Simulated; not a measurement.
La:

```
CELL_PARAMETERS angstrom
3.77000 0.00000 0.00000
-1.88500 3.26492 0.00000
0.00000 0.00000 12.15900
ATOMIC_POSITIONS crystal
La 0.66667 0.33333 0.25000
La 0.33333 0.66667 0.75000
La 0.00000 0.00000 0.50000
La 0.00000 0.00000 0.00000
```

Base run:

| Item | Value |
| --- | --- |
| Program | unnamed code |
| Functional | r2SCAN |
| Potentials or basis | all-electron LAPW, scalar-relativistic |
| Cutoff | 111 eV |
| Density cutoff | 445 eV |
| Basis error allowed | 0.002 eV/atom |
| k mesh | 8 × 8 × 3 |
| Occupations | fermi-dirac, width 0.05 eV |
| Spin | no spin polarisation |

Its results: pressure -0.1 GPa.

The run is repeated on the same cell with these changes: functional from r2SCAN to PBEsol. What comes out?

Pressure -2.3 GPa.

Not every run made on this cell is shown here.

Wall times with 4 atoms in the input: r2SCAN band structure, 24 s; PBEsol band structure, 30 s. They ran on 4 threads of AMD EPYC 7R43 (Zen 3). Each time covers all that its run computed. The hosts were shared, and the program was a development build.
